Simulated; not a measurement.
Level of theory: DFT PBE, scalar-relativistic, plane waves, PAW. All cells share a 420 eV cutoff and Γ-centred k meshes spaced at most about 0.3 Å⁻¹ (about 0.25 or finer for metals, 2π included). No spin polarisation.

Temperature and zero-point effects are left out.

Compare these two cells of ZrSe3, each relaxed at this level.

A. Space group Pm-3n (No. 223), cubic, a = 5.404 Å. Around Zr lie 12 Se at 3.02 Å; around Se lie 2 Se at 2.70 Å, 4 Zr at 3.02 Å and 8 Se at 3.31 Å.

B. Space group P-6m2 (No. 187), hexagonal, a = 6.359 Å, c = 3.694 Å. Zr is surrounded by 6 Se at 2.68 Å; Se has 2 Zr at 2.68 Å and 2 Se at 3.00 Å.

Question: Which is lower in energy, and by how much?

Answer: A is lower, by 11 meV/atom. A has space group Pm-3n (No. 223), 19.7 Å³/atom and no gap on its mesh; B has space group P-6m2 (No. 187), 32.3 Å³/atom and no gap. Counting Se atoms around Zr (those within 1.25 times the shortest such distance or 1.15 times the sum of covalent radii), A has Zr 12 and B has Zr 6. The denser one is the lower, and pressure would at first widen the difference. Both come from invented guesses. The lowest form computed isn't among them: it has space group P2_1/m (No. 11), 26.5 Å³/atom, is reached from a cell as deposited in COD and lies 0.39 eV/atom below the best shown.

For metals, differences of a few meV/atom aren't resolved. Cells relaxed within their symmetry can be saddle points. Some types were kept out of the candidates beforehand, so the set may lack a known form.
